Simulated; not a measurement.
## K2Se

**What was measured.** A cell as deposited of cubic K2Se (space group Fm-3m), temperature not stated, from the Crystallography Open Database (1963), has a = 7.676 Å and 37.69 Å³/atom.

Computed with an electronic-structure code (plane waves, PAW, 420 eV cutoff): PBE, scalar-relativistic, no spin polarisation, Γ-centred 8×8×8 mesh, 0.05 eV Gaussian smearing; PAW files: the program's generated set soft_2.

```xyz
3
Lattice="0.0000 3.8733 3.8733 3.8733 0.0000 3.8733 3.8733 3.8733 0.0000" Properties=species:S:1:pos:R:3 pbc="T T T"
K     1.9366    1.9366    1.9366
K     5.8099    5.8099    5.8099
Se    0.0000    0.0000    0.0000
```

The chain of runs began from a cell as deposited in COD, expanded in volume.

The cell above was scaled in volume, its shape and atoms being fixed by the lattice's symmetry. Energies are counted from the cell above.

```tsv
V (Å³/atom)	ΔE (meV/atom)	P (GPa)	gap on the mesh (eV)
37.19	3.3	0.71	2.18
37.96	0.8	0.33	2.14
38.74	0.0	0.00	2.09
39.51	0.7	-0.30	2.05
40.29	?	?	?
```

Q: Fill in the withheld row.

A: ΔE (meV/atom): 2.9, P (GPa): -0.57, gap on the mesh (eV): 2.01.

Q: What do the points give for the equilibrium volume, the bulk modulus and its pressure derivative (third-order Birch–Murnaghan)?

A: V0 = 38.74 Å³/atom, B0 = 15.9 GPa, B0′ = 4.4.

B0·V0 = 15.9 GPa × 38.74 Å³ = 3.83 eV/atom sets the scale: near the minimum ΔE ≈ ½ B0 V0 x², with x = V/V0 − 1, and a pressure of 0.16 GPa squeezes the volume by about 1 %. At the ends of the curve: x = −4.0 % predicts 3.1 meV/atom and the run gives 3.3; x = +4.0 % predicts 3.1 meV/atom and the run gives 2.9. Compression costs more and expansion less than the parabola says, since the crystal stiffens as it shrinks; B0′ measures that.

**Comparison.** The computed cell (7.747 Å, 38.74 Å³/atom) differs from the database's by +2.8 % in volume, about +0.9 % in length. PBE usually overestimates volumes by a few per cent. The static lattice also lacks zero-point motion and thermal expansion, roughly 2.0 to 5.1 % in volume at 300 K (room temperature assumed) by Grüneisen's rule, γ·3k_BT/(B0·V0) with γ of 1 to 2.5, so its own overestimate is larger than the figure.

Kohn–Sham gaps of semilocal functionals lie under measured ones, often by a third or more.

Run times: 5 of the runs behind this (PBE single point; inputs of 3 atoms) took 1.5 to 13 s of wall time each (median 1.6 s), on 2 threads of Arm Neoverse V2. Launch command: `dft run input.yaml --threads 2 --pin off --max-ram 2662MiB --backend cpu --events-out ev --progress --plain --runs-dir out`. The hosts were shared, so the times are rough. The program was a development build.
